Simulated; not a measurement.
An input (plane waves, PAW) for KMnF₃ that has something wrong with it:

```yaml
crystal:
  lattice:
    - [4.2522361114, 0.0, 0.0]
    - [0.0, 4.2522361114, 0.0]
    - [0.0, 0.0, 4.2522361114]
  atoms:
    - { symbol: K, position: [0.5, 0.5, 0.5] }
    - { symbol: Mn, position: [0.0, 0.0, 0.0], spin: 5.0, spin_axis: [0.0, 0.0, 1.0] }
    - { symbol: F, position: [0.5, 0.0, 0.0] }
    - { symbol: F, position: [0.0, 0.5, 0.0] }
    - { symbol: F, position: [0.0, 0.0, 0.5] }
basis:
  ecutwfc: 420
  ecutrho_ratio: 4
kpoints:
  mp_grid: { grid: [6, 6, 6] }
hamiltonian:
  xc: pbe
scf:
  occupations: { method: gaussian, width: 0.05 }
  max_iter: 5
output:
  forces: true
  stress: true
magnetization:
  noncollinear: true
  spin_orbit: true
```

Launched as:
```sh
dft run input.yaml --threads 4 --pin off --max-ram 7168MiB --backend cpu --events-out ev --progress --plain --runs-dir out
```

Problem. What is wrong with it?

Solution. Too few SCF iterations. Against the sound input: scf.max_iter: 5.

What the program printed:

```
Warning: output.stress: scf.convergence.dr2_threshold = 1e-7 eV (the SCF's general default) is looser than the 5e-10 eV advised for a printed stress (1e-10 eV for each atom of the cell: 5). What an SCF threshold leaves in a stress goes as its square root, and in the free energy as the threshold itself, and one threshold admits the most on a small cell: of the crystals measured, under no hybrid fun
```

```
SCF iter   1: F=—  HF=-7887.915898 eV  |F-HF|=—  |Δ(HF+E_count)|=         —  Δρ=6.18e-1  dr2=2.96e2  dr2_m=2.38e1  |M|=1.25e0 ∫|m|=1.29e0 μB
SCF iter   2: F=—  HF=-7868.869973 eV  |F-HF|=—  |Δ(HF+E_count)|=    1.90e1  Δρ=1.70e-1  dr2=1.32e1  dr2_m=6.60e-1  |M|=4.78e0 ∫|m|=4.78e0 μB
SCF iter   3: F=—  HF=-7866.413296 eV  |F-HF|=—  |Δ(HF+E_count)|=    2.46e0  Δρ=7.56e-2  dr2=2.72e0  dr2_m=2.79e-1  |M|=5.00e0 ∫|m|=5.00e0 μB
SCF iter   4: F=—  HF=-7866.116724 eV  |F-HF|=—  |Δ(HF+E_count)|=   2.97e-1  Δρ=3.37e-2  dr2=7.13e-1  dr2_m=8.82e-2  |M|=5.00e0 ∫|m|=5.00e0 μB
Mixer restart at iter 4: flushing history
spin-set hold released at iteration 4 (site moments contracting): the magnetisation degrees of freedom join the quasi-Newton model from the next iteration; the mixer history was flushed
SCF iter   5: F=—  HF=-7866.176316 eV  |F-HF|=—  |Δ(HF+E_count)|=   5.96e-2  Δρ=1.49e-2  dr2=2.36e-1  dr2_m=3.31e-2  |M|=5.00e0 ∫|m|=5.00e0 μB
```

```
Error: did not converge after 5 iterations: onsite_residual = 3.71e-1 (threshold 1.00e-7), under the density mixer `msr1`, which `scf.mixing.algorithm: auto` chose by the deck's other keys (type `scf.mixing.algorithm: msr1` to keep it); raise `scf.max_iter`, which need not help a stalled SCF, or adjust the mixing (`scf.mixing`) or, under a smearing, its width (`scf.occupations.width`, in either direction: another width is another result); this SCF holds its density and magnetisation to the symmetry operations that it keeps, and cannot end on a state that breaks one of them: if the state sought breaks one, re-run with `crystal.symmetry.detect: false`, without `crystal.symmetry.time_reversal: true`, on a non-collinear deck whose state breaks time reversal, with `crystal.symmetry.time_reversal: false` beside it (there exact exchange or a DFT+U term alone can polarise the run; a magnetic state …
```

The run ended without convergence. Run time: 16 s on 4 threads of Arm Neoverse V1, on a shared host, peak memory 0.78 GiB. The run before the change (PBE with spin–orbit coupling, 420 eV, 6×6×6 mesh) gave:

| run | P (GPa) | gap on the mesh (eV) | cell moment (μB) | largest force component (eV/Å) |
| --- | --- | --- | --- | --- |
| sound | 0.0 | 1.33 | 5.00 | 0.000 |

The two runs also differ in their start: the sound one had the moments 0.00, 4.73, 0.00, 0.00, 0.00 μB typed, and went on from the state of an earlier run.

The chain of runs began from a measured cell (COD), expanded in volume.

Of that run: Semilocal functionals underestimate band gaps, commonly by a third or more. Only parallel moments were tried, so the real magnetic order may be another.
